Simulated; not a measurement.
A plane-wave DFT run (scalar-relativistic PAW potentials unless the input names others): input and command.

```yaml
crystal:
  lattice:
    - [3.1570597461, 0.0, 0.0]
    - [-1.578529873, 2.7340939414, 0.0]
    - [0.0, 0.0, 4.667036376]
  atoms:
    - { symbol: Li, position: [0.3333333333, 0.6666666667, 0.25] }
    - { symbol: Li, position: [0.6666666667, 0.3333333333, 0.75] }
basis:
  ecutwfc: 420
kpoints:
  mp_grid: { grid: [12, 12, 8] }
hamiltonian:
  xc: pbe
  dispersion: d3bj
  pseudopotentials: { kind: nc }
scf:
  occupations: { method: gaussian, width: 0.1 }
  max_iter: 100
output:
  forces: true
  eigenvalues: true
  stress: true
magnetization:
  spin_polarized: true
  spin_orbit: true
```

```bash
dft run input.yaml --threads 2 --pin off --max-ram 6144MiB --backend cpu --events-out ev --progress --plain --runs-dir out
```

**Question.** What is wrong with this input?

**Answer.** The program refuses it, because of spin-orbit coupling on scalar files and without noncollinear: true (magnetization: not typed → {"spin_polarized": true, "spin_orbit": true}; hamiltonian.pseudopotentials: not typed → {"kind": "nc"}). Without those keys it is accepted.

Abridged log:
```
Error: 2 input errors — fix all and re-run
  1. inconsistent input (magnetization.spin_orbit, magnetization.noncollinear): true requires noncollinear: true — spin–orbit coupling acts on 2-spinor wavefunctions; set both flags
  2. inconsistent input (magnetization.spin_orbit, hamiltonian.pseudopotentials.kind): true requires a fully-relativistic hamiltonian.pseudopotentials.kind (nc_fr or paw_fr), or kind: all_electron without datasets and paw, which then solves Dirac's equation on LAPW. paw_fr resolves this project's PAW files (source: dft) by j as it reads them
```